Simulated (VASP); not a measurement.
# Local potentials: assorted systems

PBE, local potentials, VASP 6.6.1. Cutoff, mesh and other numerical settings are chosen for each system.

| System | Space group | k mesh | Top filled level over the potential at the emptiest point (eV) | Mean exchange-correlation potential (eV) | Exchange-correlation potential at the emptiest point (eV) |
|---|---|---|---|---|---|
| BAs | F-43m | 14 × 14 × 14 | -3.05 | -10.58 | -5.49 |
| PbSe | Fm-3m | 11 × 11 × 11 | -3.82 | -9.53 | -4.72 |
| Bi₂Se₃ | R-3m | 11 × 11 × 11 | -4.58 | -9.50 | -5.21 |
| Tc | P6_3/mmc | 16 × 16 × 9 | -3.16 | -13.80 | -9.58 |
| TiTe₂ | P-3m1 | 12 × 12 × 6 | -4.35 | -9.86 | -4.54 |
| CdTe | F-43m | 10 × 10 × 10 | -4.33 | -8.73 | -3.61 |
| PbTe | Pm-3m | 10 × 10 × 10 | -3.33 | -9.69 | -6.56 |
| Cs | Im-3m | 9 × 9 × 9 | -2.35 | -5.25 | -3.87 |

Limits: the top filled level is the valence top on the mesh where the run has a gap and the Fermi level where it has none, and both move with the k mesh; not each row is the stable structure of its compound or element.

## Input for Cs (Im-3m)

INCAR.step1:
```
PREC = Accurate ; ENCUT = 750
EDIFF = 1E-6 ; ISMEAR = 0
SIGMA = 0.05 ; LASPH = T
LREAL = F ; ALGO = Normal
NELM = 120 ; LWAVE = T
LCHARG = F ; NBANDS = 10
KPAR = 2 ; GGA = PE
LVHAR = T
```

INCAR.step2, as INCAR.step1 but for:
```
- LWAVE = T
- LVHAR = T
+ ISTART = 1
+ LWAVE = F
+ LVTOT = T
```

KPOINTS:
```
Automatic mesh
0
Gamma
  9 9 9
  0 0 0
```

POSCAR:
```
Cs
1.0
   -3.1284650614      3.1284650614      3.1284650614
    3.1284650614     -3.1284650614      3.1284650614
    3.1284650614      3.1284650614     -3.1284650614
Cs
1
Direct
    0.0000000000      0.0000000000      0.0000000000
```

Commands (each step's output is kept before the next begins):
```
cat potpaw_PBE.64/Cs_sv/POTCAR > POTCAR
cp INCAR.step1 INCAR
mpirun -np 2 vasp_std > vasp.out
cp INCAR.step2 INCAR
mpirun -np 2 vasp_std > vasp.out
```

Time and hardware: 8 timed runs behind this took 14 s to 35 min of wall time each (median 44 s), on 2 to 4 MPI ranks of various AMD EPYC and Intel Xeon processors. The hosts were shared with other jobs, which can slow a run.
